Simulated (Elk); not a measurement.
**Where the states of Fe lie**

```
Fe
1.0
    -1.43152    1.43152    1.43152
     1.43152   -1.43152    1.43152
     1.43152    1.43152   -1.43152
Fe
1
Direct
  0.00000 0.00000 0.00000
```

Conventional cell: a = 2.863 Å, b = 2.863 Å, c = 2.863 Å, α = 90.00°, β = 90.00°, γ = 90.00°. Fe (atom 1) has 8 Fe at 2.48 Å as nearest neighbours.

Structure from Materials Project entry mp-13 (possibly hypothetical), not relaxed further.

Runs of this kind can end on a higher state of the open shell or of the magnetic order, so this needn't be the ground state of the method.

Computed with DFT, PBE, all-electron APW+lo, Dirac cores, scalar-relativistic bands in Elk 11.2.3 with local patches.

Settings: a Γ-centred 14×14×14 k mesh, Fermi–Dirac smearing of 0.0816 eV, R·Kmax = 8 on the mean sphere radius, lmax = 10, spin-polarised from start moments Fe up, ending with a cell moment of 2.21 μB; no run of a second program bears this one out, and levels, gaps and moments can depend on Elk's basis and start.

States per eV and cell, averaged over 0.4 eV, from -8.2 to 5.9 eV, with energies (bin centres) from the Fermi level; empty bins are left out. The partial columns, the largest 4 alone, are parts inside the muffin-tin spheres by angular momentum, or the part between the spheres (interstitial), summed over atoms of an element and both spins.

```tsv
E (eV)	spin-up	spin-down	Fe d	interstitial	Fe p	Fe s
-8.1	0.01	0.00	0.00	0.01	0.00	0.01
-7.7	0.03	0.02	0.00	0.02	0.00	0.02
-7.4	0.04	0.03	0.00	0.04	0.00	0.03
-7.0	0.05	0.04	0.00	0.05	0.00	0.03
-6.6	0.06	0.05	0.00	0.06	0.01	0.04
-6.2	0.07	0.06	0.01	0.07	0.01	0.04
-5.8	0.09	0.07	0.01	0.08	0.01	0.05
-5.4	0.12	0.08	0.02	0.10	0.02	0.06
-5.0	0.20	0.09	0.07	0.13	0.02	0.07
-4.7	0.45	0.11	0.24	0.20	0.03	0.08
-4.3	0.78	0.13	0.52	0.28	0.04	0.08
-3.9	0.75	0.18	0.56	0.26	0.04	0.07
-3.5	0.67	0.29	0.64	0.24	0.04	0.05
-3.1	1.24	0.38	1.19	0.32	0.05	0.05
-2.7	1.21	0.51	1.26	0.34	0.07	0.04
-2.3	1.19	0.54	1.29	0.33	0.07	0.03
-2.0	0.55	0.42	0.73	0.18	0.04	0.01
-1.6	0.75	1.05	1.45	0.28	0.06	0.00
-1.2	1.81	1.25	2.63	0.34	0.08	0.01
-0.8	1.81	1.21	2.61	0.31	0.08	0.01
-0.4	0.93	0.80	1.46	0.19	0.06	0.01
0.0	0.70	0.29	0.87	0.09	0.03	0.01
0.4	0.28	0.28	0.48	0.05	0.02	0.01
0.7	0.16	0.56	0.61	0.07	0.02	0.01
1.1	0.16	1.05	1.07	0.10	0.03	0.01
1.5	0.15	1.37	1.37	0.11	0.03	0.01
1.9	0.15	1.78	1.77	0.11	0.03	0.01
2.3	0.14	0.99	1.00	0.08	0.03	0.01
2.7	0.13	0.30	0.32	0.07	0.04	0.01
3.1	0.13	0.22	0.22	0.07	0.04	0.01
3.4	0.12	0.20	0.19	0.07	0.04	0.01
3.8	0.11	0.18	0.16	0.07	0.04	0.01
4.2	0.10	0.16	0.14	0.07	0.05	0.01
4.6	0.09	0.15	0.12	0.07	0.05	0.01
5.0	0.08	0.14	0.10	0.07	0.04	0.01
5.4	0.07	0.12	0.08	0.06	0.04	0.01
5.8	0.05	0.11	0.07	0.05	0.04	0.01
```

Task: Which of the resolved shells contributes most within 0.3 eV of the Fermi level?

Result: Fe d, with 87 % of all states there; Fe p follows with 3 %.

Task: Where is the centre of the filled Fe d states between -15 eV and the top of the filled states?

Result: -1.85 eV from the Fermi level.

Timing: the Elk run behind this took 84 s on one thread (processor not recorded).
